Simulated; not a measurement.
# C: predicting SCF behaviour

C is taken as an experimental structure (space group Fd-3m), 2 atoms in the cell. Source: COD entry 9012290; it may be a high-temperature, high-pressure or metastable form.

```
C
1.0
     0.00000    1.78336    1.78336
     1.78336    0.00000    1.78336
     1.78336    1.78336    0.00000
C
2
Direct
  0.50000 0.50000 0.50000
  0.75000 0.75000 0.75000
```

Numbers behind element symbols give the atom's place in this list.

All numbers below come from DFT, PBE, PAW, plane waves, scalar-relativistic in a development build ahead of 0.2.0.

```yaml
Plane-wave_cutoff: 420 eV
k-point_mesh: 14×14×14 (Γ-centred)
Occupations: Fermi–Dirac smearing, 0.1 eV
Spin: off
```

The starting density is a sum of atomic densities corrected by a trained network, so it is already close to self-consistency.

Gaps of semilocal functionals run low against measured ones.

Default run: converged in 6 iterations, with a gap of 4.14 eV on the k-mesh. The search for lower states is off, and runs that name a mixer don't switch to direct minimisation.

Change to Anderson, β 0.5, backtracking line search (limit 60 iterations). Does it converge, and to what?

Converged in 4 iterations: the same free energy.

Outcome with Broyden, β 0.5, preconditioner local Kerker (limit 60 iterations)?

Converged in 4 iterations: the same free energy.

What happens with MSR1 mixing, preconditioner LDOS (limit 60 iterations)?

Converged in 6 iterations: the same free energy.

Rank these settings by the iterations they needed, fewest first.
A. 2 bands beyond the filled ones
B. linear mixing, β 0.1, no preconditioner
C. Broyden, β 0.5, preconditioner local Kerker
D. Broyden, β 0.5, preconditioner LDOS

C (4), D (5), A (6), B (32).

Run times: 7 timed runs behind this (inputs of 2 atoms) needed 0.34 to 0.81 s of wall time each (median 0.37 s), on 2 threads of Arm Neoverse V2. Launch command: `dft run input.yaml --threads 2 --pin off --max-ram 5120MiB --backend cpu --events-out ev --progress --plain --runs-dir out`. The hosts were shared with other jobs.
